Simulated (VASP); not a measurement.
# What a higher cutoff (eV) costs: spin and orbital moments with spin-orbit coupling

VASP 6.6.1. In each row only this setting changes. Both runs of a row used the same kind of processor and as many cores (4 or 8) on a shared host; rows can differ in both.

| Material | Functional | Atoms | Cutoff (eV), loosest | Time (s) | Cutoff (eV), tightest | Time (s) | Ratio |
|---|---|---|---|---|---|---|---|
| Ni₃Al (Pm-3m) | LDA | 4 | 300 | 18 | 600 | 46 | 2.5 |
| Co (P6_3/mmc) | LDA | 2 | 300 | 21 | 600 | 46 | 2.1 |
| NiO (Fm-3m) | LDA+U | 4 | 300 | 26 | 600 | 48 | 1.8 |
| MnS (Fm-3m) | PBEsol+U | 4 | 300 | 58 | 600 | 88 | 1.5 |
| MnO (Fm-3m) | LDA+U | 4 | 300 | 37 | 600 | 118 | 3.2 |
| MnO₂ (sheet) | PBE+U | 3 | 300 | 57 | 600 | 132 | 2.3 |
| CrCuO₂ (R-3m) | LDA+U | 8 | 300 | 74 | 600 | 137 | 1.8 |
| FeO (I4/mmm) | PBEsol+U | 4 | 300 | 131 | 600 | 267 | 2.0 |

The tightest run takes 1.5 to 3.2 times as long as the loosest, 2.1 times in the median. These times include fixed costs, such as the start and steps that the setting doesn't touch.
